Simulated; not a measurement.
Consider a crystal of GeF4 in space group F-43m (No. 216), with Ge on 4c; F on 16e.

Method: DFT PBE, scalar-relativistic, plane waves, PAW. Cutoff 420 eV, Γ-centred mesh, Gaussian smearing, no spin polarisation.

Energies over the elements count from the elements' standard structures at the same level (F₂ as a molecule), with no fitted energy shifts.

Q: Which cell and coordinates does it relax to?

A:

Space group F-43m (No. 216). a = 6.464 Å, b = 6.464 Å, c = 6.464 Å, α = 90.00°, β = 90.00°, γ = 90.00°
| atom | site | symmetry | x | y | z |
| --- | --- | --- | --- | --- | --- |
| Ge | 4c | -43m | 0.2500 | 0.2500 | 0.2500 |
| F | 16e | .3m | 0.8753 | 0.3753 | 0.1247 |

Around Ge lie 12 F at 2.68 Å (long contacts); around F lie 6 F at 2.28–2.29 Å and 3 Ge at 2.68 Å (long contacts). Another local minimum with the same sites may exist.

Q: And its energy and gap?

A: The energy over the elements is −0.48 eV/atom. The gap on the 10×10×10 mesh of the 5-atom cell is 0 eV (a metal).

The last run used Gaussian smearing of 0.10 eV. The cell is a metal run without spin; a magnetic state may lie lower. Symmetry constrained the relaxation, so the result can be a saddle point. Another cell of GeF4 relaxed alike, in I-43m (a cell as deposited in COD), lies 1.87 eV/atom lower, so this cell isn't the stable form at this level.

Wall times with 5 atoms in the input, where recorded: PBE single point, 2.3 s; PBE cell relaxation (3 runs), 8 to 26 s each. They ran on one thread of Arm Neoverse V2. Launch command: `dft run input.yaml --threads 1 --pin off --max-ram 2560MiB --backend cpu --events-out ev --progress --plain --runs-dir out`. This isn't a like-for-like benchmark. The hosts were shared, and the program was a development build.
